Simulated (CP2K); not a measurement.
Runs of CP2K 2026.2 on GaP. The structure is hexagonal, space group P6_3mc (No. 186). Conventional cell: a = 3.842 Å, b = 3.842 Å, c = 6.333 Å, α = 90.00°, β = 90.00°, γ = 120.00°. Around Ga (site symmetry 3m) lie 4 P at 2.36 to 2.37 Å. Around P (site symmetry 3m) lie 4 Ga at 2.36 to 2.37 Å. Measurements of this composition are mostly on another form, of space group No. 216.

```tsv
level	potentials or basis	smearing	EPS_DEFAULT	points a segment of the path (NPOINTS)	CUTOFF of the grids	gap on the mesh (eV)	pressure (GPa)
r2SCAN	POTENTIAL_UZH Ga GTH-SCAN-q13, P GTH-SCAN-q5; TZVP-MOLOPT-SCAN-GTH basis	fermi-dirac 0.0259 eV	1.0E-9	10	675 Ry	(a)	-0.6
TB-mBJ	POTENTIAL_UZH Ga GTH-PBE-q13, P GTH-PBE-q5; TZVP-MOLOPT-PBE-GTH basis	fermi-dirac 0.05 eV	1.0E-9	10	675 Ry	(b)	-
LDA	GTH_POTENTIALS Ga GTH-PADE-q13, P GTH-PADE-q5; TZVP-MOLOPT-PBE-GTH basis	fermi-dirac 0.05 eV	1.0E-10	10	450 Ry	1.19	-2.5
PBEsol	POTENTIAL_UZH Ga GTH-PBE-q13, P GTH-PBE-q5; TZVP-MOLOPT-PBE-GTH basis	fermi-dirac 0.05 eV	1.0E-9	8	450 Ry	1.24	0.4
```

Alike in all rows: task band structure; no spin polarisation; cell as given; k mesh 8 × 8 × 4.

Task: Estimate the missing entries.

Result: (a) 1.69; (b) 1.50.

Caveats: the basis of atomic orbitals isn't converged, which shifts pressures, moduli and gaps; the potentials were made for another functional, which shifts forces and pressure (some runs); this is a model potential without an energy functional, so only levels have meaning (some runs).

A k mesh can miss the band edges, and the runs leave out spin-orbit coupling on Ga.

Runs at the PBE level aren't shown here.

Wall times with 4 atoms in the input: PBEsol band structure, 63 s; LDA band structure, 73 s; r2SCAN band structure, 2.6 min; TB-mBJ band structure, 3.2 min. They ran on 2 threads of Arm Neoverse N1. Launch command: `OMP_NUM_THREADS=2 cp2k.psmp -i gap_bands.inp -o gap_bands.out`. This isn't a like-for-like benchmark. The hosts were shared with other jobs, which can slow a run.
